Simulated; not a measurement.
**Te2Ru: response to uniaxial strain along c**

The task here is to estimate one member of a computed series from the others.

Computed with an electronic-structure code (DFT LDA, scalar-relativistic, plane waves, PAW, unless a step's input says otherwise).

2 further runs of the same task are left out: 2 set aside as unsound or not needed.

## The starting structure

The structure is orthorhombic, space group Pnnm (No. 58). Conventional cell: a = 5.235 Å, b = 6.347 Å, c = 3.992 Å, α = 90.00°, β = 90.00°, γ = 90.00°. Te (site symmetry m) has 3 Ru at 2.60 to 2.61 Å and 1 Te at 2.88 Å in its first shell of neighbours. Around Ru (site symmetry 2/m) lie 6 Te at 2.60 to 2.61 Å.

Coordinates:

```xyz
6
Lattice="5.2349 0.0000 0.0000 0.0000 6.3471 0.0000 0.0000 0.0000 3.9924" Properties=species:S:1:pos:R:3 pbc="T T T"
Te    1.1618    2.3214    0.0000
Te    4.0732    4.0257    0.0000
Te    3.7792    0.8521    1.9962
Te    1.4557    5.4949    1.9962
Ru    0.0000    0.0000    0.0000
Ru    2.6175    3.1735    1.9962
```

It is the result of an earlier relaxation at this level (volume 22.11 Å³/atom; gap on the mesh: 0.31 eV).

Set-up of the first run:

The input, input.yaml:

```yaml
crystal:
  lattice:
    - [5.2349297841, 0.0, 0.0]
    - [0.0, 6.3470894305, 0.0]
    - [0.0, 0.0, 3.9924019879]
  atoms:
    - { symbol: Te, position: [0.2219275619, 0.365742251, 0.0] }
    - { symbol: Te, position: [0.7780724381, 0.634257749, 0.0] }
    - { symbol: Te, position: [0.7219275619, 0.134257749, 0.5] }
    - { symbol: Te, position: [0.2780724381, 0.865742251, 0.5] }
    - { symbol: Ru, position: [0.0, 0.0, 0.0] }
    - { symbol: Ru, position: [0.5, 0.5, 0.5] }
basis:
  ecutwfc: 420
kpoints:
  mp_grid: { grid: [8, 6, 10] }
hamiltonian:
  xc: lda
scf:
  occupations: { method: gaussian, width: 0.02 }
output:
  forces: true
  stress: true
  eigenvalues: true
```

Command:

```console
dft run input.yaml --threads 1 --pin off --max-ram 2560MiB --backend cpu --events-out ev --progress --plain --runs-dir out
```

Steps of the session up to this table: Zero strain; Band edges over the zone; The cell strained by -1.5 %; Band edges over the zone at -1.5 %; At +1.5 %; Seeking the band edges at +1.5 %; At -3.0 %; Seeking the band edges at -3.0 %.

One table of the session follows, with a row left open; its other results are not shown here.

Lengths are those of the vectors of the cell that was run; stresses in GPa:

```
strain (%)  ΔE (meV/atom)  a (Å)  b (Å)  c (Å)
      -3.0           10.6  5.315  6.366  3.873
      -1.5              ?      ?      ?      ?
      +0.0            0.0  5.235  6.347  3.992
      +1.5            2.7  5.198  6.338  4.052
```

Q: Estimate the row for strain (%) = -1.5 from the others.

Worked estimate for «ΔE (meV/atom)». A straight line through the neighbours (-3.0, 10.6) and (0.0, 0.0) gives 10.6 + (0.0 − 10.6) × (-1.5 + 3.0) / (0.0 + 3.0) = 5.3; a parabola fitted to 3 rows on both sides gives 2.6.

**Answer.** ΔE (meV/atom): 2.6; a (Å): 5.274; b (Å): 6.356; c (Å): 3.933. In «ΔE (meV/atom)» the line misses by +2.7 and the parabola by 0.0.

ΔE is over the unstrained cell. Stress in GPa, positive in compression, on the Cartesian axes of the input.

Run times: 9 timed runs behind this (inputs of 6 atoms) took 57 s to 7.2 min of wall time each (median 2.6 min), on one thread of Arm Neoverse V1 or Arm Neoverse V2. For example: LDA single point, 57 s; LDA cell relaxation (4 runs), 5.3 to 7.2 min each. This isn't a like-for-like benchmark. The hosts were shared, and the program was a development build.
